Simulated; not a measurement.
## Pb on a Zn site in ZnO

All numbers below come from DFT PBE, scalar-relativistic, plane waves, PAW. Run with 420 eV cutoff, 2×2×2 k-mesh, shifted by half a step, Gaussian smearing of 0.01 eV, collinear spin in charge +1 alone.

Host crystal, relaxed:

```yaml
crystal:
  lattice:
    - [3.27939, 0.00000, 0.00000]
    - [-1.63970, 2.84004, 0.00000]
    - [0.00000, 0.00000, 5.29323]
  atoms:
    - { symbol: Zn, position: [0.66667, 0.33333, 0.50060] }
    - { symbol: Zn, position: [0.33333, 0.66667, 0.00060] }
    - { symbol: O, position: [0.66667, 0.33333, 0.87971] }
    - { symbol: O, position: [0.33333, 0.66667, 0.37971] }
```

Supercell of 36 atoms, rows in host cell vectors: -2 -1 -1; 1 2 -1; 1 -1 -1. Atoms relax at the host's cell from a start displaced at random by 0.05 Å near the defect, so other minima may exist. The cell is small, so energies carry finite-size errors of tenths of an eV. The host's Kohn–Sham gap is 0.74 eV. Atoms are taken from and returned to the elements' standard states. Charged cells are corrected for image charges with the computed static dielectric tensor (mean 10.9) and aligned with the host's potential at far atoms (alignment terms reach 0.87 eV; the program doubts the alignment in some charges, where it is up to 0.87 eV). No band-filling term is added, and the Fermi level counts from the host's valence band top.

Spin-orbit coupling is left out, which matters for the bands and energies of heavy elements.

Defect: Pb on a Zn site set at (0.667, 0.333, 0.501) of the host cell. In charge 0 some atom moved by up to 0.5 Å, so the relaxed defect can differ in kind from the start. Before relaxation its nearest neighbours are 3 O at 2.00 Å, 1 O at 2.01 Å.

```tsv
charge	E_f at the valence band top (eV)	over the neutral state (eV)	moment (μB)	largest move (Å)	atoms near the site
+2	1.28	-0.57	0.00	0.13	3 O at 2.11 Å, 1 O at 2.12 Å
+1	1.36	-0.49	1.00	0.26	3 O at 2.21 Å, 1 O at 2.23 Å
0	1.85	0.00	0.00	0.52	3 O at 2.30 Å, 1 O at 2.39 Å
```

Among the charges computed the stable one is +2 at the valence band top, changing to +1 at 0.08 eV, changing to 0 at 0.49 eV. Without the alignment that the program doubts, the level (+1/0) would lie at 0.98 eV, outside the gap, so these runs don't decide whether the defect changes charge there.

Run times: 7 of the runs behind this took 3.5 s to 3.3 min of wall time each (median 39 s), on 1 to 4 threads of Arm Neoverse V2 or Intel Xeon 6975P-C (Granite Rapids), where recorded. Among them: PBE single point, 4.3 s on 4 threads; PBE relaxation (3 runs), 1.8 to 3.3 min each on 4 threads. Launch command of the longest: `dft run input.yaml --threads 4 --pin off --max-ram 10240MiB --backend cpu --events-out ev --progress --plain --runs-dir out`. This isn't a like-for-like benchmark. Some machines were shared with other jobs. The program was a development build.
